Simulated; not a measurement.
# WN₂: energy over the lattice constants a and c, part 3 of 3

A grid of calculations on WN2 (P-6m2, No. 187; 3 atoms in the cell), to see where the energy is lowest and how it rises around there.

DFT LDA, scalar-relativistic, plane waves, PAW. Earlier steps stand in the parts before.

**14. The run at (3.079 Å, 3.867 Å)**

Contents of input.yaml:

```yaml
crystal:
  lattice:
    - [3.0793, 0.0, 0.0]
    - [-1.53965, 2.6667520259, 0.0]
    - [0.0, 0.0, 3.8673450372]
  atoms:
    - { symbol: W, position: [0.6666666667, 0.3333333333, 0.5] }
    - { symbol: "N", position: [0.0, 0.0, 0.8195164678] }
    - { symbol: "N", position: [0.0, 0.0, 0.1804835322] }
basis:
  ecutwfc: 520.0
kpoints:
  mp_grid: { grid: [12, 12, 8] }
hamiltonian:
  xc: lda
  pseudopotentials: { kind: paw }
scf:
  occupations: { method: gaussian, width: 0.05 }
output:
  forces: true
  stress: true
  eigenvalues: true
  write_density: true
  write_potential: true
  elf: true
  volumetric_format: npy
```

Launch:

```bash
$ dft run input.yaml --threads 1 --pin off --max-ram 2048MiB --backend cpu --events-out ev --progress --plain --runs-dir out
```

Log:

```text
[... 31 lines left out ...]
SCF 1 converged in 6 iterations: F = -10878.576060 eV  dr2 = 1.63e-8
SCF converged after 6 iterations
Free energy (F): -10878.576060 eV
Harris-Foulkes:  -10878.576060 eV  (|F-HF|=1.13e-8)
Internal energy: -10878.576060 eV  (E = F + TS)
E sigma→0 (E₀):  -10878.576060 eV
Fermi energy:    15.623198 eV
--- Per-component energies (eV) ---
  E_band       = -137.569994
  E_kinetic    = 704.826791
  E_local      = -1149.789614  (includes V_loc(G=0)·N_el)
  E_nonlocal   = 98.452199
  E_hartree    = 382.428388
  E_xc         = -380.749657
  E_vxc        = -386.735403  (∫ρ·V_xc dr)
  E_paw        = -8544.695773  (= ΣΔE_a)
  E_vpaw       = -169.183025  (= ΣTr[D̂ρ^β])
  E_aug_tail   = -0.000015  (compensation charges beyond the density's cutoff)
  E_ewald      = -1989.491620
  E_core_change = 0.443241  (= ΣΔE_core)
  E_smearing   = -0.000000  (= −TS)
  E_closure    = -0.000000  (closes the sum)
  Σ components = -10878.576060   (vs F -10878.576060, Δ=0.00e0)
--- Forces (eV/Å), atoms counted from 1 ---
  atom   1  W      0.00000000     0.00000000     0.00000000
  atom   2  N      0.00000000     0.00000000    -1.18353346
  atom   3  N      0.00000000     0.00000000     1.18353346
  max |Σ_I F_I| component: 7.40e-16 eV/Å
--- Stress (GPa, compression-positive) ---
      -44.386754       0.000000       0.000000
       -0.000000     -44.386754       0.000000
        0.000000       0.000000     -19.078659
  P = ⅓ Tr σ = -35.9507 GPa (-359.507 kbar)
--- Band table (eV; the first three rows and the last of 95) ---
  k-point 0: bands = ["-59.5012", "-23.5798", "-23.5798", "-23.5795", "-4.8712", "4.1917", "4.7318", "9.2836", "9.2836", "13.4145", "13.4145", "14.1843", "16.5012", "16.5012", "18.1903", "19.2016"]
  k-point 1: bands = ["-59.5011", "-23.5844", "-23.5795", "-23.5795", "-4.7745", "2.9474", "6.1041", "9.3673", "9.3673", "13.0689", "13.0689", "14.1901", "16.7799", "16.7799", "18.2081", "19.1812"]
  k-point 2: bands = ["-59.5010", "-23.5962", "-23.5789", "-23.5789", "-4.5172", "1.6850", "7.7460", "9.6088", "9.6088", "12.3579", "12.3579", "14.0600", "17.1694", "17.1694", "18.3742", "19.2865"]
  k-point 94: bands = ["-59.4700", "-23.9424", "-23.8803", "-23.5056", "-3.7755", "2.3106", "7.1430", "8.6753", "9.3396", "12.0205", "12.1291", "15.2800", "16.7077", "17.2392", "19.2697", "19.7110"]
```

Run time: 14 s. Hardware: 1 thread of Arm Neoverse N1, shared host; peak memory 0.34 GiB.

Density in a lattice plane of the grid's cell (edges 3.08 and 3.87 Å, at 0.000 of the third edge), which holds N.

Ten even steps from ' ' (0.06 e/Å³) to '@' (3.72 e/Å³):
```
****==--....                  ....--==**
%%##**==::..                  ..::==**##
%%@@%%**--....              ....--**%%@@
@@@@@@**==::..              ..::==**@@@@
%%%%##++--::..              ..::--++##%%
**++==--::....              ....::--==++
--::::::......              ......::::::
..........  ............................
            ......::::::......          
            ....::::::::::....          
            ......::::::......          
..........  ............................
--::::::......              ......::::::
**++==--::....              ....::--==++
%%%%##++--::..              ..::--++##%%
@@@@@@**==::..              ..::==**@@@@
%%@@%%**--....              ....--**%%@@
%%##**==::..                  ..::==**##
****==--....                  ....--==**
++++==::..                      ..::==++
```
Columns run along the first of these edges and rows up along the second, over one cell in 20 and 20 even steps from the bottom left corner. Atoms in the plane (fractional): N at (1.00, 0.82), N at (1.00, 0.18).

ELF in the same plane.

Values, 12 rows by 10 columns:
```
0.48 0.61 0.63 0.40 0.14 0.05 0.14 0.40 0.63 0.61
0.03 0.46 0.80 0.67 0.27 0.10 0.27 0.67 0.80 0.46
0.31 0.67 0.85 0.65 0.23 0.10 0.23 0.65 0.85 0.67
0.65 0.72 0.67 0.34 0.15 0.12 0.15 0.35 0.67 0.72
0.37 0.36 0.27 0.19 0.24 0.30 0.24 0.19 0.27 0.36
0.10 0.11 0.14 0.19 0.37 0.48 0.37 0.19 0.14 0.11
0.37 0.36 0.27 0.19 0.24 0.30 0.24 0.19 0.27 0.36
0.65 0.72 0.67 0.34 0.15 0.12 0.15 0.35 0.67 0.72
0.31 0.67 0.85 0.65 0.23 0.10 0.23 0.65 0.85 0.67
0.03 0.46 0.80 0.67 0.27 0.10 0.27 0.67 0.80 0.46
0.48 0.61 0.63 0.40 0.14 0.05 0.14 0.40 0.63 0.61
0.87 0.75 0.45 0.18 0.05 0.02 0.05 0.18 0.45 0.75
```
Columns run along the first of these edges and rows up along the second, over one cell in 10 and 12 even steps from the bottom left corner. Atoms in the plane (fractional): N at (1.00, 0.82), N at (1.00, 0.18).

Both are smooth fields of the valence electrons: close to the nuclei they are not physical.

The highest ELF values outside the cores: 0.88 on the N–W line, 0.7 Å from N; 0.87 on the N–N line, 0.7 Å from N; 0.59 between the atoms, 1.7 Å from W.

That is 211 meV/atom from the zero.

**15. All points together**

49 points were computed. Energies in meV/atom, from the relaxed crystal:

```tsv
lattice constant c (Å) ↓, lattice constant a (and b) (Å) →	2.676	2.744	2.811	2.878	2.945	3.012	3.079
4.177	348	221	167	173	230	328	460
4.074	294	151	85	81	130	221	348
3.970	278	119	37	21	60	143	263
3.867	309	129	30	0	27	100	211
3.764	392	189	71	24	36	97	198
3.661	538	308	167	101	96	143	231
3.558	754	495	328	240	216	245	318
```

On the same grid, pressure (GPa):

| lattice constant c (Å) ↓, lattice constant a (and b) (Å) → | 2.676 | 2.744 | 2.811 | 2.878 | 2.945 | 3.012 | 3.079 |
| --- | --- | --- | --- | --- | --- | --- | --- |
| 4.177 | 24 | 1 | −17 | −31 | −41 | −49 | −55 |
| 4.074 | 38 | 13 | −7 | −22 | −34 | −43 | −50 |
| 3.970 | 54 | 27 | 5 | −12 | −26 | −36 | −44 |
| 3.867 | 74 | 44 | 19 | 0 | −15 | −27 | −36 |
| 3.764 | 97 | 63 | 36 | 15 | −3 | −16 | −26 |
| 3.661 | 123 | 86 | 56 | 32 | 12 | −3 | −15 |
| 3.558 | 154 | 113 | 79 | 52 | 30 | 13 | −1 |

**16. What came out**

What follows sums up all 3 parts. Changes of volume or cell count from the first structure of part 1.

| quantity | value |
| --- | --- |
| relaxed cell | a = 2.878 Å, b = 2.878 Å, c = 3.867 Å, α = 90.00°, β = 90.00°, γ = 120.00° |
| space group (0.01 Å) | P-6m2 (No. 187) |
| volume | 9.25 Å³/atom |
| lowest point | (2.878 Å, 3.867 Å), 0 meV/atom |
| highest computed point | (2.676 Å, 3.558 Å), 754 meV/atom above the lowest |
| pressure (GPa) | −55 at (3.079 Å, 4.177 Å) to 154 at (2.676 Å, 3.558 Å); 0 at the lowest point |
| time for all points | 8.1 min on 1 thread, shared host |

In words: The relaxed volume is 3.5 % smaller than at the start. The lowest computed point is at (2.878 Å, 3.867 Å), which is the relaxed crystal itself. No other kind of well shows on this grid. The highest computed point, (2.676 Å, 3.558 Å), lies 754 meV/atom above the lowest. Round the minimum the valley is somewhat tilted: raising lattice constant a (and b) shifts the best value of lattice constant c downwards (coupling k₁₂/√(k₁₁k₂₂) about 0.3). A rigid map gives upper bounds: relaxing the other coordinates can only lower a point. These runs have no spin-orbit coupling; with W it would split and shift bands.
